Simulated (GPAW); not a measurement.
ZrS2:

```
Zr S
1.0
     3.69138    0.00000    0.00000
    -1.84569    3.19683    0.00000
     0.00000    0.00000    6.04108
Zr S
1 2
Direct
  0.00000 0.00000 0.00000
  0.33333 0.66667 0.23791
  0.66667 0.33333 0.76209
```

The cell is a database's computed one.

- Program: GPAW 26.7.0
- Task: relaxation of cell and atoms
- Functional: PBEsol
- Dispersion: D4
- Potentials or basis: PAW data sets generated in the run's folder for this functional
- Cutoff: 600 eV
- Basis: pw
- k mesh: 6 × 6 × 3
- Occupations: fermi-dirac, width 0.05 eV
- Spin: no spin polarisation

At the start: pressure -3.7 GPa; volume 23.76 Å³/atom.

**Question.** How do energy, volume and symmetry change on relaxing?

**Answer.** Over 33 steps the energy falls by 21.5 meV/atom and the volume is 21.22 Å³/atom (-10.7 %); space group P-3m1 (No. 164, to 0.05 Å).

The path:
```csv
step,energy change (eV),largest force (eV/Å),pressure (GPa),volume (Å³)
1,0.0000,0.1823,-3.73,71.29
2,-0.0091,0.1035,-3.18,70.90
3,-0.0215,0.0390,-2.14,70.17
4,-0.0298,0.2129,-0.79,69.24
5,-0.0317,0.3560,0.48,68.29
6,-0.0323,0.3436,0.41,68.30
7,-0.0335,0.3189,0.28,68.32
8,-0.0351,0.2839,0.10,68.35
9,-0.0368,0.2406,-0.13,68.38
10,-0.0385,0.1918,-0.37,68.40
11,-0.0399,0.1411,-0.61,68.40
12,-0.0410,0.0929,-0.83,68.37
13,-0.0421,0.0476,-1.01,68.30
14,-0.0433,0.0111,-1.11,68.16
15,-0.0447,0.0109,-1.11,67.93
16,-0.0464,0.0137,-0.97,67.62
17,-0.0485,0.0053,-0.68,67.21
18,-0.0504,0.0433,-0.27,66.71
19,-0.0519,0.0856,0.17,66.17
20,-0.0536,0.1075,0.46,65.67
21,-0.0562,0.0911,0.46,65.26
22,-0.0595,0.0339,0.15,64.97
23,-0.0622,0.0378,-0.32,64.72
24,-0.0639,0.0603,-0.49,64.34
25,-0.0644,0.0084,-0.13,63.75
26,-0.0644,0.0065,-0.12,63.74
27,-0.0644,0.0030,-0.08,63.73
28,-0.0644,0.0013,-0.04,63.71
29,-0.0644,0.0054,0.00,63.69
30,-0.0644,0.0079,0.04,63.67
31,-0.0644,0.0079,0.06,63.65
32,-0.0645,0.0054,0.07,63.65
33,-0.0645,0.0001,0.05,63.65
```

Final structure:
```xyz
3
Lattice="3.6057 0.0000 0.0000 -1.8029 3.1227 0.0000 0.0000 0.0000 5.6532" Properties=species:S:1:pos:R:3 pbc="T T T"
Zr    0.0000    0.0000    0.0000
S     0.0000    2.0818    1.4545
S     1.8029    1.0409    4.1987
```

Caveat: the real-space grid changes only in steps as the cell moves.

The PBEsol+D4 cell relaxation behind this (3 atoms in its input) took 11 min on one thread of Arm Neoverse V2. The host was shared, so the time is rough.
